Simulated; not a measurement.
The system is MnSe.

```xyz
2
Lattice="0.0000 2.7343 2.7343 2.7343 0.0000 2.7343 2.7343 2.7343 0.0000" Properties=species:S:1:pos:R:3 pbc="T T T"
Se    2.7343    2.7343    2.7343
Mn    0.0000    0.0000    0.0000
```

The cell is a database's computed one.

Base run:

| Quantity | Value |
| --- | --- |
| Program | unnamed code |
| Functional | PBEsol |
| Potentials or basis | all-electron LAPW, scalar-relativistic |
| Cutoff | 232 eV |
| Density cutoff | 927 eV |
| Basis error allowed | 0.001 eV/atom |
| k mesh | 8 × 8 × 8 |
| Occupations | fermi-dirac, width 0.05 eV |
| Spin | collinear spin, ferromagnetic start |
| Starting moments | [0.0, 4.0] μB |

Its results: pressure -6.2 GPa; net moment 4.69 μB per cell; site moments Se +0.12; Mn +4.40 μB.

Q: After a change of settings the same cell gave: pressure 0.3 GPa; net moment 5.00 μB per cell; site moments Se +0.09; Mn +4.71 μB. Which change was it?
A. hubbard terms from none to Mn d U = 2 eV
B. functional from PBEsol to LDA
C. hubbard terms from none to Mn d U = 4 eV

A: C.

Caveats: a cell with one magnetic atom can't hold antiferromagnetic order, which such compounds often take; the magnetic state may not be the lowest (some runs); U is the effective U less J, on atomic orbitals that reach past the spheres (some runs).

Not every run made on this cell is shown here.

Time and hardware: 6 timed runs behind this (inputs of 2 atoms) needed 9.5 to 15 s of wall time each (median 11 s), on 2 threads of Arm Neoverse V2. For example: LDA band structure, 13 s; PBEsol band structure, 15 s. This isn't a like-for-like benchmark. The hosts were shared, so the times are rough. The program was a development build.
